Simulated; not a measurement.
Cd2SeS: equation of state with LDA

The system is Cd2SeS.

```xyz
4
Lattice="4.2977 0.0000 0.0000 -2.1488 3.7219 0.0000 0.0000 0.0000 7.0079" Properties=species:S:1:pos:R:3 pbc="T T T"
Cd    0.0000    2.4813    0.0676
Cd    0.0000    0.0000    3.4354
Se    0.0000    2.4813    4.3851
S     0.0000    0.0000    0.8576
```

The cell comes from a database or a generator and needn't be the stable form of this composition.

- Program: an electronic-structure code
- Task: equation of state
- Functional: LDA
- Potentials or basis: built-in PAW
- Cutoff: 420 eV
- Density cutoff: 1680 eV
- k mesh: 7 × 7 × 4
- Occupations: fermi-dirac, width 0.05 eV
- Spin: no spin polarisation

```json
{
 "Equilibrium volume": "25.45 Å³/atom (rough: see the caveat)",
 "Bulk modulus at fixed shape and positions": "63 GPa (rough)"
}
```

Energy against volume, from the lowest point:
```
volume (Å³/atom)  energy (meV/atom)
          26.342               0.00
          26.902               8.85
          27.463              21.20
          28.023              36.62
          28.584              54.76
          29.144              75.28
          29.705              97.90
```

All runs of the series together: 45 s on 2 threads of Arm Neoverse V1 (shared host).

Caveat: the minimum lies near or beyond the end of the volumes run; the cell was scaled at fixed shape and fractional positions, which overstates the stiffness of a crystal with free parameters, most of all of layers and chains.
